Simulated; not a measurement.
# WO3: a single-point run

The task is a single-point run on WO3. The structure is shown as the input types it.

Method: density functional or hybrid calculation with the settings of its input, plane waves (as first typed).

1 further run of the same task is left out (it didn't finish).

## Step 1: The structure to begin with

It takes space group Pm-3m (No. 221, cubic). Conventional cell: a = 3.796 Å, b = 3.796 Å, c = 3.796 Å, α = 90.00°, β = 90.00°, γ = 90.00°. Around W (site symmetry m-3m) lie 6 O at 1.90 Å. O (site symmetry 4/mmm) is surrounded by 2 W at 1.90 Å.

As a file:

```
W O
1.0
     3.79643    0.00000    0.00000
     0.00000    3.79643    0.00000
     0.00000    0.00000    3.79643
W O
1 3
Direct
  0.00000 0.00000 0.00000
  0.00000 0.00000 0.50000
  0.00000 0.50000 0.00000
  0.50000 0.00000 0.00000
```

## Step 2: The run

Input file input.yaml:

```yaml
crystal:
  lattice:
    - [3.7964302104, 0.0, 0.0]
    - [0.0, 3.7964302104, 0.0]
    - [0.0, 0.0, 3.7964302104]
  atoms:
    - { symbol: W, position: [0.0, 0.0, 0.0] }
    - { symbol: O, position: [0.0, 0.0, 0.5] }
    - { symbol: O, position: [0.0, 0.5, 0.0] }
    - { symbol: O, position: [0.5, 0.0, 0.0] }
kpoints:
  mp_grid: { grid: [4, 4, 4] }
hamiltonian:
  xc: r2scan
scf:
  occupations: { method: fixed }
  n_extra_bands: 5
  max_iter: 98
output:
  forces: true
  stress: true
  eigenvalues: true
basis:
  ecutwfc: 40
```

Launch:

```bash
dft run input.yaml --threads 4 --pin off --max-ram 4608MiB --backend cpu --events-out ev --progress --plain --runs-dir out
```

What happens when this is run?

This run ends as converged, with warnings (band overlap at count, cutoff below recommended, metallic iterate). It gives a pressure of -1228 GPa, which is large.

Look at the input: basis.ecutwfc is 40. The cutoff lies far under what these potentials need. The potentials' recommended cutoff is 500 eV.

To check: delete basis.ecutwfc (the default then holds).

Of two timed runs behind this (inputs of 4 atoms), the shorter took 0.56 s of wall time and the longer 1.1 s, on 4 threads of AMD EPYC 7R43 (Zen 3). Among them: r2SCAN single point, 1.1 s. The hosts were shared, so the times are rough. The program was a development build.
